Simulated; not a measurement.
## TiAs: single point with PBE

The system is TiAs.

```
As Ti
1.0
     3.68019    0.00000    0.00000
    -1.84009    3.18714    0.00000
     0.00000    0.00000    6.02367
As Ti
2 2
Direct
  0.33333 0.66667 0.25000
  0.66667 0.33333 0.75000
  0.00000 0.00000 0.00000
  0.00000 0.00000 0.50000
```

The cell is a database's computed one.

| Quantity | Value |
| --- | --- |
| Program | unnamed code |
| Task | single point |
| Functional | PBE |
| Potentials or basis | built-in PAW |
| Cutoff | 420 eV (not typed: the program's choice for these potentials) |
| k mesh | 8 × 8 × 5 |
| Occupations | gaussian, width 0.016 eV |
| Spin | no spin polarisation |

| Item | Value |
| --- | --- |
| Pressure | 1.1 GPa |
| Band gap on the k mesh | none (metal or under the smearing width) |

Stress tensor (GPa, compression positive):
```
0.50 0.00 0.00
0.00 0.50 0.00
0.00 0.00 2.15
```

Levels at points of the mesh, in eV from the Fermi level:
| k point | band 25 | band 26 | band 27 | band 28 | band 29 | band 30 |
| --- | --- | --- | --- | --- | --- | --- |
| (0.00, 0.00, 0.00) | -0.22 | -0.22 | -0.08 | -0.08 | 0.75 | 0.79 |
| (0.00, -0.50, 0.00) | -2.93 | -1.54 | -1.46 | 0.56 | 1.01 | 1.05 |

Wall time 3.8 s on 2 threads of Intel(R) Xeon(R) Processor @ 2.50GHz (Skylake/Cascade Lake) (shared host), peak memory 0.41 GiB.
